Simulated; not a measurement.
# How the gradients follow the element M in RbAlH4 and its analogues

All values are calculated (DFT, r2SCAN, plane waves and PAW, scalar-relativistic, 500 eV cutoff), not measured. The cells come from the Materials Project (computed, not necessarily observed phases), with the atoms as given. Spin–orbit coupling is left out. All compounds take space group Pnma with the same Wyckoff sites and nearly the same cell shape, and differ in the element M (H, Cl, Br). Sites are named by their Wyckoff letter. V_zz in 10²¹ V/m².

```csv
M,compound,source,cell edges (Å),first shell of Rb on c,Rb on c: V_zz (η),Al on c: V_zz (η),M on d: V_zz (η)
H,RbAlH4,MP,"9.342, 5.811, 7.562",12 H at 2.86–3.51 Å,?,?,?
Cl,RbAlCl4,MP,"11.238, 7.039, 9.278",12 Cl at 3.35–4.25 Å,-1.37 (0.93),-0.37 (0.29),10.58 (0.01)
Br,RbAlBr4,MP,"11.828, 7.530, 9.877",12 Br at 3.52–4.52 Å,-1.23 (0.61),-0.40 (0.43),25.4 (0.02)
```

Q: Estimate the values withheld for RbAlH4.

A: Rb on c: 1.36 (0.66); Al on c: -0.53 (0.17); H on d: 0.87 (0.03). Where η is near 1 the sign of V_zz means little.

Cost: 3 timed runs behind this (inputs of 24 atoms) took 91 s to 3.9 min of wall time each, on one thread of Arm Neoverse V1 or Intel Xeon Platinum 8175M (Skylake/Cascade Lake). The hosts were shared, so the times are rough. The program was a development build.
